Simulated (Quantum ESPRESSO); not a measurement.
# CsCdF3 (Pm-3m) in Quantum ESPRESSO: a series of runs, part 2 of 2

Quantum ESPRESSO 7.5.

## (4) Band structure, r2SCAN

Contents of pw.in:

```
&CONTROL
  calculation = 'scf'
  prefix = 'pwscf'
  outdir = './tmp'
  pseudo_dir = './pseudo'
  tprnfor = .true.
  tstress = .true.
  disk_io = 'low'
/
&SYSTEM
  ibrav = 0
  nat = 5
  ntyp = 3
  ecutwfc = 88
  nbnd = 34
  input_dft = 'r2scan'
  occupations = 'smearing'
  smearing = 'fd'
  degauss = 0.00367493
  nosym = .true.
/
&ELECTRONS
  conv_thr = 1d-08
  electron_maxstep = 120
  mixing_beta = 0.5
/
ATOMIC_SPECIES
Cs   132.9055 Cs_ONCV_PBE-1.2.upf
Cd   112.4140 Cd_ONCV_PBE-1.2.upf
F     18.9984 F_ONCV_PBE-1.2.upf
CELL_PARAMETERS angstrom
   4.4868106800    0.0000000000    0.0000000000
   0.0000000000    4.4868106800    0.0000000000
   0.0000000000    0.0000000000    4.4868106800
ATOMIC_POSITIONS crystal
Cs     0.0000000000    0.0000000000    0.0000000000
Cd     0.5000000000    0.5000000000    0.5000000000
F      0.5000000000    0.5000000000    0.0000000000
F      0.5000000000    0.0000000000    0.5000000000
F      0.0000000000    0.5000000000    0.5000000000
K_POINTS automatic
4 4 4 0 0 0
```

Contents of bands.in:

```
&CONTROL
  calculation = 'bands'
  prefix = 'pwscf'
  outdir = './tmp'
  pseudo_dir = './pseudo'
  disk_io = 'low'
  verbosity = 'high'
/
&SYSTEM
  ibrav = 0
  nat = 5
  ntyp = 3
  ecutwfc = 88
  nbnd = 34
  input_dft = 'r2scan'
  occupations = 'smearing'
  smearing = 'fd'
  degauss = 0.00367493
  nosym = .true.
/
&ELECTRONS
  conv_thr = 1d-08
  electron_maxstep = 120
  mixing_beta = 0.5
  diago_full_acc = .true.
  startingwfc = 'random'
/
ATOMIC_SPECIES
Cs   132.9055 Cs_ONCV_PBE-1.2.upf
Cd   112.4140 Cd_ONCV_PBE-1.2.upf
F     18.9984 F_ONCV_PBE-1.2.upf
CELL_PARAMETERS angstrom
   4.4868106800    0.0000000000    0.0000000000
   0.0000000000    4.4868106800    0.0000000000
   0.0000000000    0.0000000000    4.4868106800
ATOMIC_POSITIONS crystal
Cs     0.0000000000    0.0000000000    0.0000000000
Cd     0.5000000000    0.5000000000    0.5000000000
F      0.5000000000    0.5000000000    0.0000000000
F      0.5000000000    0.0000000000    0.5000000000
F      0.0000000000    0.5000000000    0.5000000000
K_POINTS crystal
60
 0.0000000000  0.0000000000  0.0000000000 1
 0.0000000000  0.0714285714  0.0000000000 1
 0.0000000000  0.1428571429  0.0000000000 1
 0.0000000000  0.2142857143  0.0000000000 1
 0.0000000000  0.2857142857  0.0000000000 1
 0.0000000000  0.3571428571  0.0000000000 1
 0.0000000000  0.4285714286  0.0000000000 1
 0.0000000000  0.5000000000  0.0000000000 1
 0.0714285714  0.5000000000  0.0000000000 1
 0.1428571429  0.5000000000  0.0000000000 1
 0.2142857143  0.5000000000  0.0000000000 1
 0.2857142857  0.5000000000  0.0000000000 1
 0.3571428571  0.5000000000  0.0000000000 1
 0.4285714286  0.5000000000  0.0000000000 1
 0.5000000000  0.5000000000  0.0000000000 1
 0.4545454545  0.4545454545  0.0000000000 1
 0.4090909091  0.4090909091  0.0000000000 1
 0.3636363636  0.3636363636  0.0000000000 1
 0.3181818182  0.3181818182  0.0000000000 1
 0.2727272727  0.2727272727  0.0000000000 1
 0.2272727273  0.2272727273  0.0000000000 1
 0.1818181818  0.1818181818  0.0000000000 1
 0.1363636364  0.1363636364  0.0000000000 1
 0.0909090909  0.0909090909  0.0000000000 1
 0.0454545455  0.0454545455  0.0000000000 1
 0.0000000000  0.0000000000  0.0000000000 1
 0.0357142857  0.0357142857  0.0357142857 1
 0.0714285714  0.0714285714  0.0714285714 1
 0.1071428571  0.1071428571  0.1071428571 1
 0.1428571429  0.1428571429  0.1428571429 1
 0.1785714286  0.1785714286  0.1785714286 1
 0.2142857143  0.2142857143  0.2142857143 1
 0.2500000000  0.2500000000  0.2500000000 1
 0.2857142857  0.2857142857  0.2857142857 1
 0.3214285714  0.3214285714  0.3214285714 1
 0.3571428571  0.3571428571  0.3571428571 1
 0.3928571429  0.3928571429  0.3928571429 1
 0.4285714286  0.4285714286  0.4285714286 1
 0.4642857143  0.4642857143  0.4642857143 1
 0.5000000000  0.5000000000  0.5000000000 1
 0.4545454545  0.5000000000  0.4545454545 1
 0.4090909091  0.5000000000  0.4090909091 1
 0.3636363636  0.5000000000  0.3636363636 1
 0.3181818182  0.5000000000  0.3181818182 1
 0.2727272727  0.5000000000  0.2727272727 1
 0.2272727273  0.5000000000  0.2272727273 1
 0.1818181818  0.5000000000  0.1818181818 1
 0.1363636364  0.5000000000  0.1363636364 1
 0.0909090909  0.5000000000  0.0909090909 1
 0.0454545455  0.5000000000  0.0454545455 1
 0.0000000000  0.5000000000  0.0000000000 1
 0.5000000000  0.5000000000  0.0000000000 1
 0.5000000000  0.5000000000  0.0625000000 1
 0.5000000000  0.5000000000  0.1250000000 1
 0.5000000000  0.5000000000  0.1875000000 1
 0.5000000000  0.5000000000  0.2500000000 1
 0.5000000000  0.5000000000  0.3125000000 1
 0.5000000000  0.5000000000  0.3750000000 1
 0.5000000000  0.5000000000  0.4375000000 1
 0.5000000000  0.5000000000  0.5000000000 1
```

Potentials or basis: SG15 PBE 1.2.

Run with:

```bash
> OMP_NUM_THREADS=1 mpirun -n 2 pw.x -nk 2 -in pw.in > pw.out
> OMP_NUM_THREADS=1 mpirun -n 2 pw.x -nk 2 -in bands.in > bands.out
```

pw.out:

```text
This program is part of the open-source Quantum ESPRESSO suite
     for quantum simulation of materials; please cite
         "P. Giannozzi et al., J. Phys.:Condens. Matter 21 395502 (2009);
         "P. Giannozzi et al., J. Phys.:Condens. Matter 29 465901 (2017);
         "P. Giannozzi et al., J. Chem. Phys. 152 154105 (2020);
     in publications or presentations arising from this work. More details at

     IMPORTANT: XC functional enforced from input :
     Exchange-correlation= R2SCAN
                           (   0   0   0   0   0 497 498)
     Any further DFT definition will be discarded
     Please, verify this is what you really want

     K-points division:     npool     =       2
     Subspace diagonalization in iterative solution of the eigenvalue problem:
     a serial algorithm will be used

     G-vector sticks info
     --------------------
     sticks:   dense  smooth     PW     G-vecs:    dense   smooth      PW
[... 494 lines left out ...]
     4.7490  12.7492  12.7492  12.7492  13.7888  17.7346  17.7346  18.7685
    19.0004  19.0005

     the Fermi energy is     6.4318 ev

!    total energy              =    -495.14132950 Ry
     estimated scf accuracy    <          3.5E-09 Ry
     smearing contrib. (-TS)   =      -0.00000000 Ry
     internal energy E=F+TS    =    -495.14132950 Ry

     The total energy is F=E-TS. E is the sum of the following terms:
     one-electron contribution =    -305.61238000 Ry
     hartree contribution      =     172.76468445 Ry
     xc contribution           =     -62.42285391 Ry
     ewald contribution        =    -299.87078004 Ry

     convergence has been achieved in  10 iterations

     Forces acting on atoms (cartesian axes, Ry/au):

     atom    1 type  1   force =     0.00000004    0.00000035   -0.00000026
     atom    2 type  2   force =     0.00000002   -0.00000073    0.00000035
     atom    3 type  3   force =     0.00000011    0.00000023   -0.00000003
     atom    4 type  3   force =     0.00000009   -0.00000016   -0.00000029
     atom    5 type  3   force =    -0.00000025    0.00000031    0.00000023

     Total force =     0.000001     Total SCF correction =     0.000001
     SCF correction compared to forces is large: reduce conv_thr to get better values

     Computing stress (Cartesian axis) and pressure

          total   stress  (Ry/bohr**3)                   (kbar)     P=       -8.89
  -0.00006042  -0.00000000  -0.00000000           -8.89       -0.00       -0.00
  -0.00000000  -0.00006042   0.00000000           -0.00       -8.89        0.00
  -0.00000000   0.00000000  -0.00006042           -0.00        0.00       -8.89

=------------------------------------------------------------------------------=
   JOB DONE.
=------------------------------------------------------------------------------=
```

bands.out:

```text
This program is part of the open-source Quantum ESPRESSO suite
     for quantum simulation of materials; please cite
         "P. Giannozzi et al., J. Phys.:Condens. Matter 21 395502 (2009);
         "P. Giannozzi et al., J. Phys.:Condens. Matter 29 465901 (2017);
         "P. Giannozzi et al., J. Chem. Phys. 152 154105 (2020);
     in publications or presentations arising from this work. More details at
[... 801 lines left out ...]
     0.2366   3.6730   3.6730   3.6730   3.7177   3.7177   3.7177   4.7489
     4.7489  12.7492  12.7492  12.7492  13.7888  17.7347  17.7347  18.7684
    19.0003  19.0003

=------------------------------------------------------------------------------=
   JOB DONE.
=------------------------------------------------------------------------------=
```

Wall time 12 min (2 MPI ranks of Intel Xeon Platinum 8259CL at 2.50GHz (Skylake/Cascade Lake), shared host); peak memory 0.46 GiB.

What came out:

```
Free energy             : -6736.7410 eV
Pressure                : -0.9 GPa
Band gap on the k mesh  : 4.00 eV, indirect (least direct gap 5.12 eV)
Band gap along the path : 4.00 eV, indirect (least direct gap 5.12 eV)
```

Levels at the corners of the path, in eV from the valence-band top:
```
point  band 23  band 24  band 25  band 26  band 27  band 28
    Γ    -1.11    -1.11    -1.11     4.00     8.20     8.20
    X    -1.48    -1.15    -1.15     6.38     8.32     9.03
    M    -1.26    -1.09     0.00     7.12     9.73    10.63
    Γ    -1.11    -1.11    -1.11     4.00     8.20     8.20
    R    -1.03     0.00     0.00     8.00     8.00     8.00
    X    -1.48    -1.15    -1.15     6.38     8.32     9.03
    M    -1.26    -1.09     0.00     7.12     9.73    10.63
    R    -1.03     0.00     0.00     8.00     8.00     8.00
```

Caveat: the potentials were made for another functional, which shifts forces and pressure; spin-orbit coupling is left out, which moves the levels of the heavy elements. r2SCAN opens gaps a little over a GGA but as a rule still falls short of measured ones.

## (5) The reference run

An earlier run on the cell as given: functional PBE; potentials or basis SSSP 1.3 efficiency PBE; cutoff 816 eV; density cutoff 6531 eV; k mesh 6 × 6 × 6; occupations fermi-dirac, width 0.05 eV; no spin polarisation.

* Pressure: 2.8 GPa
* Band gap on the k mesh: 3.29 eV, indirect (least direct gap 4.46 eV)

## (6) Summary

```tsv
task	level	potentials or basis	k mesh	cutoff (eV)	form of the LDA correlation	SCF threshold	symmetry	gap on the mesh (eV)	pressure (GPa)
band structure	LDA	GBRV 1.5 LDA	6 × 6 × 6	612	PZ81	1e-09 Ry	-	2.98	-4.3
band structure	PBEsol	GBRV 1.5 PBEsol	6 × 6 × 6	612	-	1e-09 Ry	-	3.13	-0.8
band structure	r2SCAN	SG15 PBE 1.2	4 × 4 × 4	1197	-	1e-08 Ry	off	4.00	-0.9
single point	PBE	SSSP 1.3 efficiency PBE	6 × 6 × 6	816	-	1e-09 Ry	-	3.29	2.8
```

Alike in all rows: no spin polarisation; cell as given; smearing fermi-dirac 0.05 eV.

Caveats: spin-orbit coupling is left out, which moves the levels of the heavy elements; some levels on the path didn't converge (some runs); the potentials were made for another functional, which shifts forces and pressure (some runs).

Absolute energies hang on the potentials; compare differences alone.
